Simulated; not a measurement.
**W3N4 under strain**

All numbers below come from DFT PBE, scalar-relativistic, plane waves, PAW. Settings: 420 eV cutoff, 8×8×8 k-mesh, Gaussian smearing of 0.10 eV, no spin polarisation.

Reference structure (relaxed):

```yaml
crystal:
  lattice:
    - [4.21614, 0.00000, 0.00000]
    - [0.00000, 4.21614, 0.00000]
    - [0.00000, 0.00000, 4.21614]
  atoms:
    - { symbol: W, position: [0.50000, 0.50000, 0.00000] }
    - { symbol: W, position: [0.00000, 0.50000, 0.50000] }
    - { symbol: W, position: [0.50000, 0.00000, 0.50000] }
    - { symbol: N, position: [0.50000, 0.50000, 0.50000] }
    - { symbol: N, position: [0.50000, 0.00000, 0.00000] }
    - { symbol: N, position: [0.00000, 0.50000, 0.00000] }
    - { symbol: N, position: [0.00000, 0.00000, 0.50000] }
```

Deformation: biaxial strain in the a-b plane, with the length and tilt of c and the atoms relaxed, all within the symmetry that the strain leaves. Energies are extrapolated to zero smearing.

Spin–orbit coupling is left out, which can shift energies with elements as heavy as these.

Task: Give the structure at -1.0 %.

Result:
```yaml
crystal:
  lattice:
    - [4.17398, 0.00000, 0.00000]
    - [0.00000, 4.17398, 0.00000]
    - [0.00000, 0.00000, 4.24220]
  atoms:
    - { symbol: W, position: [0.50000, 0.50000, 0.00000] }
    - { symbol: W, position: [0.00000, 0.50000, 0.50000] }
    - { symbol: W, position: [0.50000, 0.00000, 0.50000] }
    - { symbol: N, position: [0.50000, 0.50000, 0.50000] }
    - { symbol: N, position: [0.50000, 0.00000, 0.00000] }
    - { symbol: N, position: [0.00000, 0.50000, 0.00000] }
    - { symbol: N, position: [0.00000, 0.00000, 0.50000] }
```
Space group P4/mmm (123), 4.9 meV/atom over the relaxed crystal.

Wall-clock times with 7 atoms in the input, where recorded: PBE single point, 2.7 s; PBE cell relaxation (4 runs), 32 to 50 s each. They ran on 2 threads of Intel Xeon Platinum 8259CL (Skylake/Cascade Lake). Launch command: `dft run input.yaml --threads 2 --pin off --max-ram 5120MiB --backend cpu --events-out ev --progress --plain --runs-dir out`. The times give a sense of scale, and aren't a controlled comparison. The hosts were shared with other jobs. The program was a development build.
